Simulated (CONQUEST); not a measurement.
# Cu (I4/mmm) in CONQUEST: settings compared

The runs below take Cu through single point, with PBEsol, B86bPBE.

Everything below comes from runs of CONQUEST 1.3. Logs are shortened: lines on timing, memory, paths and dates and some standing lists are left out, and cuts for length are marked.

## Step 1: The structure

Symmetry: I4/mmm, No. 139, tetragonal system. Conventional cell: a = 2.886 Å, b = 2.886 Å, c = 2.752 Å, α = 90.00°, β = 90.00°, γ = 90.00°. Cu (site symmetry 4/mmm) has 10 Cu at 2.46 to 2.75 Å as nearest neighbours.

This isn't the form of Cu at room conditions, which is fcc.

## Step 2: Single point, PBEsol, collinear spin, random start

Conquest_input reads:

```
IO.Title Cu
IO.Coordinates coords.dat
IO.FractionalAtomicCoords T
IO.Iprint 2
IO.Iprint_init 1
General.NumberOfSpecies 2
General.PseudopotentialType hamann
AtomMove.TypeOfRun static
AtomMove.FullStress T
Grid.GridCutoff 120
DM.SolutionMethod diagon
Diag.MPMesh T
Diag.GammaCentred T
Diag.MPMeshX 5
Diag.MPMeshY 4
Diag.MPMeshZ 4
Diag.kT 0.00367493
minE.SCTolerance 1e-6
SC.MaxIters 100
IO.AtomChargeOutput T
Spin.SpinPolarised T
Spin.FixSpin F
SC.LinearMixingFactor 0.3
SC.MaxPulay 8
IO.DumpChargeDensity T
IO.DumpTotPot T
%block ChemicalSpeciesLabel
1 63.550 Cu_1
2 63.550 Cu_2
%endblock
%block Cu_1
Atom.SpinNeUp 9.5350
Atom.SpinNeDn 9.4650
%endblock
%block Cu_2
Atom.SpinNeUp 9.7750
Atom.SpinNeDn 9.2250
%endblock
```

coords.dat reads:

```
    5.2008341314     0.0000000000     0.0000000000
    0.0000000000     5.4529684585     0.0000000000
    0.0000000000     0.0000000000     5.4529684585
2
  0.0000000000   0.0000000000   0.0000000000 1 T T T
  0.5000000000   0.5000000000   0.5000000000 2 T T T
```

Potentials or basis: PseudoDojo NC PBEsol, DZP, grid cutoff 120 Ha.

Launch:

```console
Conquest
```

What it wrote:

```text
Simulation cell dimensions:     5.2008 a0 x     5.4530 a0 x     5.4530 a0

      Atomic coordinates (a0)
         Atom         X         Y         Z  Species
            1    0.0000    0.0000    0.0000        1
            2    2.6004    2.7265    2.7265        2

         Monkhorst-Pack mesh:   5 x   4 x   4 gamma-centred
        This calculation includes non-local pseudopotentials,
         with a maximum core radius of      7.03180871

    Job title: Cu
    Job to be run: static calculation

    Ground state search:
      Support functions represented with PAO basis
      1:1 PAO to SF mapping
      Spin-polarised electrons; population difference free
      Solving for the K matrix using diagonalisation
      Using Fermi-Dirac smearing

    Integration grid size:     32 x   32 x   32

    Integration grid spacing:  0.163 a0 x 0.170 a0 x 0.170 a0

    Number of species:  2
    --------------------------------------------------------
    |   #  mass (au)  Charge (e)  SF Rad (a0)  NSF  Label  |
    --------------------------------------------------------
    |   1     63.550      19.000        7.327   19  Cu_1   |
    |   2     63.550      19.000        7.327   19  Cu_2   |
    --------------------------------------------------------
          SCF tolerance:                 0.00000100
          SCF iterations:               100

    LibXC version:  6. 2. 2
    Using the GGA functional Perdew, Burke & Ernzerhof SOL
    Using the GGA functional Perdew, Burke & Ernzerhof SOL

           radial cut-off to be used is taken to be max PAO cut-off radius for this species:    7.031809

           greatest ang. mom. for making density from PAOs:  2

           radial cut-off to be used is taken to be max PAO cut-off radius for this species:    7.031809

           greatest ang. mom. for making density from PAOs:  2
    Minimum blocs/proc is      512. Maximum blocs/proc is      512
    set_atom_dens: In set_atomic_density, electrons (spin=1):      19.310000000000
    set_atom_dens: In set_atomic_density, electrons (spin=2):      18.690000000000
 matrix_size & matrix_size_padH =           38          38

    Screened ion int: energy:    -327.549829443229 Ha

    new_SC_potl: Starting.  Tolerance:  0.10000E-05

    PulayMixSC: Starting Pulay mixing, A_up =  0.300 A_dn =  0.300
    PulayMixSC: Spin populations are to be relaxed.
          Harris-Foulkes Energy            :      -378.973042028219993 Ha
          GroundState Energy (E-(1/2)TS)   :      -378.973613903511705 Ha
          Free Energy (E-TS)               :      -378.974185778803360 Ha
          DFT Total Energy                 :      -378.735006577313811 Ha
          Total number of electrons        :        38.000000000000497
          Number of electrons spin up      :        19.310000000000400
          Number of electrons spin down    :        18.690000000000101
          Spin polarisation (NeUP - NeDN)  :         0.620000000000299
    PulayMixSC: Pulay iteration     1 residual:              0.81012E-02
          Harris-Foulkes Energy            :      -378.892782733492822 Ha
          GroundState Energy (E-(1/2)TS)   :      -378.893234032411044 Ha
          Free Energy (E-TS)               :      -378.893685331329266 Ha
          DFT Total Energy                 :      -378.888058230922184 Ha
          Total number of electrons        :        38.000004604695732
          Number of electrons spin up      :        19.235826911805901
          Number of electrons spin down    :        18.764177692889827
          Spin polarisation (NeUP - NeDN)  :         0.471649218916074
    PulayMixSC: Pulay iteration     2 residual:              0.25867E-02
          Harris-Foulkes Energy            :      -378.891175581207051 Ha
          GroundState Energy (E-(1/2)TS)   :      -378.891655450175108 Ha
          Free Energy (E-TS)               :      -378.892135319143165 Ha
          DFT Total Energy                 :      -378.891507865877315 Ha
          Total number of electrons        :        38.000008594521141
          Number of electrons spin up      :        19.164069952266242
          Number of electrons spin down    :        18.835938642254899
          Spin polarisation (NeUP - NeDN)  :         0.328131310011344
    PulayMixSC: Pulay iteration     3 residual:              0.16355E-02
          Harris-Foulkes Energy            :      -378.891644748348142 Ha
          GroundState Energy (E-(1/2)TS)   :      -378.892148636803881 Ha
          Free Energy (E-TS)               :      -378.892652525259678 Ha
          DFT Total Energy                 :      -378.891346586756981 Ha
          Total number of electrons        :        38.000014493389742
          Number of electrons spin up      :        19.014732526009190
          Number of electrons spin down    :        18.985281967380551
          Spin polarisation (NeUP - NeDN)  :         0.029450558628639
    PulayMixSC: Pulay iteration     4 residual:              0.27183E-03
          Harris-Foulkes Energy            :      -378.891589051419260 Ha
          GroundState Energy (E-(1/2)TS)   :      -378.892091612909553 Ha
          Free Energy (E-TS)               :      -378.892594174399903 Ha
          DFT Total Energy                 :      -378.891578712178557 Ha
          Total number of electrons        :        38.000014738389893
          Number of electrons spin up      :        19.006768788004834
          Number of electrons spin down    :        18.993245950385059
          Spin polarisation (NeUP - NeDN)  :         0.013522837619774
    PulayMixSC: Pulay iteration     5 residual:              0.11697E-03
          Harris-Foulkes Energy            :      -378.891607016066530 Ha
          GroundState Energy (E-(1/2)TS)   :      -378.892106084954264 Ha
          Free Energy (E-TS)               :      -378.892605153841942 Ha
          DFT Total Energy                 :      -378.891565175677442 Ha
          Total number of electrons        :        38.000014343169894
          Number of electrons spin up      :        18.995806780431707
          Number of electrons spin down    :        19.004207562738184
          Spin polarisation (NeUP - NeDN)  :        -0.008400782306477
    PulayMixSC: Pulay iteration     6 residual:              0.11025E-03
          Harris-Foulkes Energy            :      -378.891587284644345 Ha
          GroundState Energy (E-(1/2)TS)   :      -378.892088645656884 Ha
          Free Energy (E-TS)               :      -378.892590006669423 Ha
          DFT Total Energy                 :      -378.891587287844459 Ha
          Total number of electrons        :        38.000014631561243
          Number of electrons spin up      :        18.999604512540845
          Number of electrons spin down    :        19.000410119020398
          Spin polarisation (NeUP - NeDN)  :        -0.000805606479553
    PulayMixSC: Pulay iteration     7 residual:              0.56821E-05
          Harris-Foulkes Energy            :      -378.891587150911391 Ha
          GroundState Energy (E-(1/2)TS)   :      -378.892088545103888 Ha
          Free Energy (E-TS)               :      -378.892589939296329 Ha
          DFT Total Energy                 :      -378.891587148829444 Ha
          Total number of electrons        :        38.000014882641366
          Number of electrons spin up      :        19.000261781489911
          Number of electrons spin down    :        18.999753101151455
          Spin polarisation (NeUP - NeDN)  :         0.000508680338456
    PulayMixSC: Pulay iteration     8 residual:              0.38497E-05
          Harris-Foulkes Energy            :      -378.891587293766065 Ha
          GroundState Energy (E-(1/2)TS)   :      -378.892088659119054 Ha
          Free Energy (E-TS)               :      -378.892590024472042 Ha
          DFT Total Energy                 :      -378.891587293461555 Ha
          Total number of electrons        :        38.000014816678529
          Number of electrons spin up      :        18.999916924231048
          Number of electrons spin down    :        19.000097892447478
          Spin polarisation (NeUP - NeDN)  :        -0.000180968216430
    PulayMixSC: Pulay iteration     9 residual:              0.74634E-06
    PulayMixSC: Reached SCF tolerance of  0.74634E-06 after      9 iterations
      | Number of electrons (u/d)=        18.999917       19.000098
      |* band energy as 2Tr[K.H] =       -57.017017800082414 Ha
      |  screened ion-ion energy =      -327.549829443229498 Ha
      |  Ha correction           =         3.931422234681266 Ha
      |  XC correction           =         1.743828581900426 Ha
      | GS Energy as E-(1/2)TS   =      -378.892088659119054 Ha
      | Free Energy as E-TS      =      -378.892590024472042 Ha
      |* Harris-Foulkes energy   =      -378.891587293766065 Ha
      |* DFT total energy        =      -378.891587293461555 Ha
      |  estimated accuracy      =        -0.000000000304510 Ha

    force: Forces on atoms (Ha/a0)
    force:  Atom   X              Y              Z
    force:     1  -0.0000000000  -0.0000000000  -0.0000000000
    force:     2  -0.0000000000   0.0000000000   0.0000000000

    force: Maximum force :        0.00000000(Ha/a0) on atom         2 in z direction
    force: Force Residual:        0.00000000 Ha/a0
    force: Total stress:          7.49722594     0.00000000     0.00000000 GPa
                             0.00000000    -0.16808592     0.00000000
                             0.00000000     0.00000000    -0.16808592
    force: Average pressure:     -2.38701804 GPa

    force: Finished force
    get_E_and_F: Change in energy during last step of electronic optimisation: -0.14285E-06

    BIBLIOGRAPHY: Please consider citing the following references in the conquest.bib file

    CONQUEST:         Bowler2002pt, Miyazaki2004, Nakata2020
    Basis:            Bowler2019
    DM:               Bowler:2006xr
    Pseudopotentials: Hamann2013, Bowler2019
    XC references from LibXC:
```

It took 2.3 min on 1 thread of AMD EPYC 7R43 (Zen 3), shared host; peak memory 0.68 GiB.

The run converged, but some of its settings lie outside the range that counts as converged, so its numbers aren't taken as properties of the crystal.

Results:

```
Free energy            : -10310.1926 eV
Pressure               : -2.4 GPa
Band gap on the k mesh : none (metal or under the smearing width)
Net moment             : 0.00 μB per cell
```

Caveat: the k mesh is coarse (spacing up to 0.54 Å⁻¹), so the values aren't converged; the basis of atomic orbitals isn't converged, which shifts pressures, moduli and gaps.

## Step 3: Single point, B86bPBE

Conquest_input reads:

```
IO.Title Cu
IO.Coordinates coords.dat
IO.FractionalAtomicCoords F
IO.Iprint 2
IO.Iprint_init 1
General.NumberOfSpecies 1
General.PseudopotentialType hamann
General.FunctionalType -105130
General.DifferentFunctional T
AtomMove.TypeOfRun static
AtomMove.FullStress T
Grid.GridCutoff 150
DM.SolutionMethod diagon
Diag.MPMesh T
Diag.GammaCentred T
Diag.MPMeshX 7
Diag.MPMeshY 7
Diag.MPMeshZ 7
Diag.kT 0.00183747
minE.SCTolerance 1e-6
Diag.SmearingType 1
Diag.MPOrder 1
SC.MaxIters 100
IO.AtomChargeOutput T
IO.DumpChargeDensity T
IO.DumpTotPot T
%block ChemicalSpeciesLabel
1 63.550 Cu
%endblock
```

coords.dat: that of step 2 with these lines changed.

```diff
@@ -5,2 +5,2 @@
   0.0000000000   0.0000000000   0.0000000000 1 T T T
-  0.5000000000   0.5000000000   0.5000000000 2 T T T
+  2.6004170657   2.7264842292   2.7264842292 1 T T T
```

Potentials or basis: PseudoDojo NC PBEsol, DZP, grid cutoff 150 Ha.

Launch:

```console
Conquest
```

Run time: 2 min. Hardware: 1 thread of AMD EPYC 7R43 (Zen 3), shared host; peak memory 0.55 GiB.

The run converged. Its results:

| Property | Result |
| --- | --- |
| Free energy | -10325.9574 eV |
| Pressure | 9.4 GPa |
| Band gap on the k mesh | none (metal or under the smearing width) |

Stress tensor (GPa, compression positive):
```
 5.90  0.00  0.00
 0.00 11.11  0.00
 0.00  0.00 11.11
```

Caveat: the potentials were made for another functional, which shifts forces and pressure; the basis of atomic orbitals isn't converged, which shifts pressures, moduli and gaps.

## Step 4: The reference run

An earlier run on the cell as given: functional PBE; potentials or basis PseudoDojo NC PBE, DZP, grid cutoff 150 Ha; k mesh 10 × 9 × 9; occupations fermi-dirac, width 0.05 eV; no spin polarisation.

* Pressure: 7.6 GPa
* Band gap on the k mesh: none (metal or under the smearing width)
